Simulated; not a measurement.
**BeCo: how the free axis answers a strain**

BeCo, Pm-3m, a = 2.593 Å. The structure is a COD entry; whether it is the stable form wasn't checked. The program: PBE, PAW, 420 eV, Γ-centred 16×16×16 mesh on 2 atoms, Gaussian smearing 0.10 eV; collinear spin, largest moment 0.4 μB. Series: uniaxial strain along c, with a, b and atoms relaxed; x is the strain in per cent. y is the change of a in per cent of 2.593 Å.

| x (%) | y (%) |
| --- | --- |
| -3.0 | ? |
| -2.0 | 0.64 |
| -1.0 | 0.32 |
| 0.0 | 0.00 |
| 1.0 | -0.30 |
| 2.0 | -0.60 |
| 3.0 | -0.89 |

Question: Fit y = c1 x + c2 x² to the other rows, say what c1 measures, and predict the missing y.

Answer: Least squares on the rows shown. y = −0.3105 x + 0.004821 x². So −c1 = 0.310 is Poisson's ratio for this pair of axes. At x = -3.0 the fit asked for gives 0.97 %. The run gave 0.96 %, so the fit is 0.01 % too high, a small miss on the scale of the series.

Wall-clock times with 2 atoms in the input, where recorded: PBE single point, 10 s; PBE cell relaxation (6 runs), 69 to 73 s each. They ran on one thread (processor not recorded). This isn't a like-for-like benchmark. The program was a development build.
